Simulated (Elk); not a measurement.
## TiO2 (Anatase) in Elk: the effect of functional

Crystal: TiO2 (Anatase).

```
Ti O
1.0
    -1.89210    1.89210    4.75730
     1.89210   -1.89210    4.75730
     1.89210    1.89210   -4.75730
Ti O
2 4
Direct
  0.75000 0.25000 0.50000
  0.00000 0.00000 0.00000
  0.79190 0.79190 0.00000
  0.54190 0.04190 0.50000
  0.95810 0.45810 0.50000
  0.20810 0.20810 0.00000
```

Alike in all runs:

* Program: Elk 11.2.3 (patched build)
* Task: band structure
* Potentials or basis: APW+lo
* rgkmax: 8
* k mesh: 10 × 10 × 10
* Occupations: fermi-dirac, width 0.05 eV
* Spin: no spin polarisation

Task: One run gave: gap on the mesh 2.90 eV. Which functional did it use?
A. PBEsol
B. TB-mBJ
C. LDA

Result: B.

```csv
functional,gap on the mesh (eV)
PBEsol,2.08
LDA,2.02
TB-mBJ,2.90
```

Caveats: this is a model potential without an energy functional, so only levels have meaning (some runs).

A k mesh can miss the band edges.

Not every run made on this cell is shown here.

Wall times with 6 atoms in the input: PBEsol band structure, 1.7 min; LDA band structure, 2 min; TB-mBJ band structure, 9 min. They ran on 8 threads of AMD EPYC 9R45 (Zen 5). Launch command: `OMP_NUM_THREADS=8 elk`. Each time covers all that its run computed. The hosts were shared with other jobs.
